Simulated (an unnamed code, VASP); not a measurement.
## Two plane-wave programs on Al2Ru

```
Al Ru
1.0
     3.08672    0.00000    0.00000
     0.00000    3.08672    0.00000
     0.00000    0.00000    8.30498
Al Ru
4 2
Direct
  0.50000 0.50000 0.16047
  0.00000 0.00000 0.33953
  0.00000 0.00000 0.66047
  0.50000 0.50000 0.83953
  0.00000 0.00000 0.00000
  0.50000 0.50000 0.50000
```

Change from the starting cell: equal strain along all axes, cell held, atoms relaxed: -2.0 %.

Alike in both runs: functional PBE; k mesh 12 × 12 × 4; occupations gaussian, width 0.1 eV; no spin polarisation.

The unnamed code relaxed the structure, and its values are those at the end. VASP's run is a single point on that final structure, the one shown.

|  | VASP | unnamed code |
| --- | --- | --- |
| version | VASP 6.6.1 | unnamed code |
| potentials or method | VASP PAW PBE potentials, release 64 (Al, Ru_pv) | scalar-relativistic, plane waves, PAW |
| plane-wave cutoff (eV) | 520 | 420 |
| valence electrons in the cell | 40 | 44 |

```csv
,VASP,unnamed code,unnamed code less VASP
gap on the k mesh at the Fermi level (eV),none,none,-
pressure (GPa),11.6,11.6,+0.04
```

A gap of «none» marks a metal or a gap that the smearing closes. The two sets of potentials don't hold the same shells in valence. The unnamed code warned: «stress_scf_threshold_loose».
